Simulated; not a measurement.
Density of states of WS$_{2}$ (P6_3/mmc, a = 3.154 Å, b = 3.154 Å, c = 12.136 Å, α = 90.00°, β = 90.00°, γ = 120.00°), in states per eV and primitive cell, averaged over bins of 0.4 eV. Method: DFT PBE+D3(BJ), scalar-relativistic, plane waves, PAW.

Plane waves to 420 eV, a k mesh through Γ of 12×12×4 on the computed 6-atom cell and Gaussian smearing (0.02 eV); no spin polarisation.

The cell is relaxed at this level. The states (both spins) are summed by tetrahedra on a 18×18×6 mesh at the self-consistent density. Energies are bin centres; the table starts no lower than −8 eV and ends at 6 eV, or lower where the solved bands end.

The gap is 0.89 eV at this level, with the zero inside it.

```
E − E_F (eV) total S 3p W 5d W 6s S 3s
       -7.85   0.71  0.45  0.15  0.06  0.04
       -7.45   2.50  1.57  0.55  0.21  0.12
       -7.05   4.82  2.92  1.38  0.29  0.14
       -6.65   4.48  2.78  1.39  0.12  0.13
       -6.25   3.03  2.05  0.76  0.05  0.13
       -5.85   3.72  2.28  0.90  0.18  0.28
       -5.45   5.54  3.27  1.56  0.18  0.41
       -5.05   3.78  2.36  1.07  0.07  0.19
       -4.65   5.82  3.65  1.90  0.03  0.13
       -4.25   4.40  2.73  1.46  0.02  0.09
       -3.85   3.33  1.90  1.30  0.02  0.04
       -3.45   6.69  4.40  1.90  0.03  0.22
       -3.05   5.67  4.19  1.17  0.02  0.15
       -2.65   4.35  3.46  0.69  0.01  0.06
       -2.25   3.16  1.53  1.43  0.04  0.05
       -1.85   5.16  1.71  3.18  0.05  0.08
       -1.45   2.08  0.62  1.36  0.02  0.03
       -1.05   0.56  0.18  0.34  0.00  0.02
       -0.65   0.16  0.06  0.09  0.00  0.01
       -0.25   0.00  0.00  0.00  0.00  0.00
        0.15   0.00  0.00  0.00  0.00  0.00
        0.55   0.48  0.17  0.26  0.00  0.01
        0.95   2.57  0.78  1.56  0.06  0.05
        1.35   5.40  1.72  3.30  0.08  0.08
        1.75   8.58  2.81  5.16  0.08  0.14
        2.15   6.82  1.81  4.29  0.15  0.15
        2.55   4.42  1.43  2.45  0.05  0.16
        2.95   3.75  1.45  1.86  0.01  0.13
        3.35   3.55  1.50  1.63  0.01  0.14
        3.75   2.64  1.04  1.20  0.04  0.14
        4.15   1.79  0.52  0.70  0.21  0.13
        4.55   1.42  0.27  0.28  0.43  0.09
        4.95   1.34  0.19  0.07  0.52  0.07
        5.35   1.80  0.27  0.09  0.63  0.08
        5.75   2.04  0.32  0.10  0.67  0.10
```

The columns after the total are the main Löwdin projections on the occupied valence shells of the potentials; 1 other is left out. The rest of the total lies in those, in shells that are empty in the free atom, which aren't projected, and between the atoms.

Spin-orbit coupling is left out, which matters for the bands of heavy elements.

Time and hardware: a run of the PBE+D3(BJ) single point behind this (6 atoms in its input) needed 92 s (wall time) on one thread of Arm Neoverse V2, with a peak memory of 0.6 GiB. Launch command: `dft run input.yaml --threads 1 --pin off --max-ram 2560MiB --backend cpu --events-out ev --progress --plain --runs-dir out`. The host was shared with other jobs. The program was a development build.
